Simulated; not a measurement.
Runs of the program on Fe. It takes space group Fmmm (No. 69, orthorhombic). Conventional cell: a = 2.997 Å, b = 3.883 Å, c = 3.930 Å, α = 90.00°, β = 90.00°, γ = 90.00°. Fe (site symmetry mmm) is surrounded by 12 Fe at 2.45 to 2.76 Å.

| task | level | spin | U | cell | cutoff (eV) | smearing | hubbard projectors | double counting | gap on the mesh (eV) | pressure (GPa) | moment (μB) | V0 of scaled cells (Å³/atom) | B0 (GPa) |
| --- | --- | --- | --- | --- | --- | --- | --- | --- | --- | --- | --- | --- | --- |
| equation of state | PBEsol | collinear, ferromagnetic start | - | as given | 420 | fermi-dirac 0.05 eV | - | - | - | - | - | 10.83 | 226 |
| single point | r2SCAN+U | collinear, random start | Fe d U = 2 eV | cell strained at random at fixed volume | 500 | methfessel-paxton 0.2 eV | ortho-atomic (the default) | fll (the default) | none | (a) | 2.72 | - | - |
| single point | LDA | collinear, ferromagnetic start | - | as given | 420 | gaussian 0.02 eV | - | - | none | -18.7 | 2.15 | - | - |
| density of states | PBEsol+U | collinear, random start | Fe d U = 6.2 eV | as given | 420 | methfessel-paxton 0.2 eV | ortho-atomic (the default) | fll (the default) | none | 45.5 | 2.93 | - | - |
| equation of state | r2SCAN | collinear, ferromagnetic start | - | as given | 500 | fermi-dirac 0.05 eV | - | - | - | - | - | (b) | 188 |

Alike in all rows: potentials or basis built-in PAW; k mesh 13 × 13 × 13.

Problem. Estimate the missing entries.

Solution. (a) 12.9; (b) 11.81.

Caveats: the PAW data sets come from PBE, with cores solved anew for the run's functional, which leaves a small shift of forces and pressure; the magnetic or orbital state may not be the lowest (some runs); the cell was scaled at fixed shape and fractional positions, which overstates the stiffness of a crystal with free parameters, most of all of layers and chains (some runs); the U is typed as a test and isn't derived for this compound (some runs); so large a pressure means that the cell lies far from this level's equilibrium, or that cutoff or potentials fall short (some runs); the pressure on the cell as given is tens of GPa (some runs).

A k mesh can miss the band edges.

A gap of «none» marks a metal or a gap under the smearing width.

Not every run made on this cell is shown here.

Run times: 5 timed runs behind this needed 9.8 s to 7.6 min of wall time each (median 90 s), on 1 to 2 threads of Arm Neoverse V2 or Intel Xeon at 2.3 GHz. Among them: LDA single point, 9.8 s on one thread; PBEsol equation of state, 36 s on 2 threads; r2SCAN equation of state, 90 s on 2 threads; r2SCAN+U single point, 2.1 min on one thread. Launch command of the longest: `dft run input.yaml --threads 1 --pin off --max-ram 3584MiB --backend cpu --events-out ev --progress --plain --runs-dir out`. This isn't a like-for-like benchmark. The hosts were shared with other jobs. The program was a development build.
